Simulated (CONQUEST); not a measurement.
Crystal: BAs.

```
CELL_PARAMETERS angstrom
3.37785 0.00000 0.00000
0.00000 3.37785 0.00000
0.00000 0.00000 4.77700
ATOMIC_POSITIONS crystal
As 0.00000 0.50000 0.25000
As 0.50000 0.00000 0.75000
B 0.00000 0.00000 0.00000
B 0.50000 0.50000 0.50000
```

Base run:

```yaml
Program: CONQUEST 1.3
Functional: PBE
Potentials_or_basis: PseudoDojo NC PBE, DZP, grid cutoff 120 Ha
k_mesh: 8 × 8 × 6
Occupations: fermi-dirac, width 0.05 eV
Spin: no spin polarisation
```

Its results: band gap on the k mesh 1.22 eV; pressure 5.3 GPa.

**Question.** After a change of settings the same cell gave: band gap on the k mesh 3.04 eV; pressure 12.3 GPa. Which change was it?
A. potentials or basis from PseudoDojo NC PBE, DZP, grid cutoff 120 Ha to PseudoDojo NC PBE, DZ, grid cutoff 120 Ha
B. potentials or basis from PseudoDojo NC PBE, DZP, grid cutoff 120 Ha to PseudoDojo NC PBE, SZP, grid cutoff 120 Ha
C. potentials or basis from PseudoDojo NC PBE, DZP, grid cutoff 120 Ha to PseudoDojo NC PBE, SZ, grid cutoff 120 Ha

**Answer.** C.

Caveats: the basis of atomic orbitals isn't converged, which shifts pressures, moduli and gaps; the run breaks the cell's symmetry a little; the box holds several primitive cells, so bands are folded and the points are those of the box's own zone (some runs); the atomic basis is small (some runs).

Time and hardware: 4 timed runs behind this (PBE single point) took 19 to 86 s of wall time each, on one thread of Intel Xeon Platinum 8375C (Ice Lake) or Intel Xeon Platinum 8488C (Sapphire Rapids). Launch command: `Conquest`. The hosts were shared with other jobs.
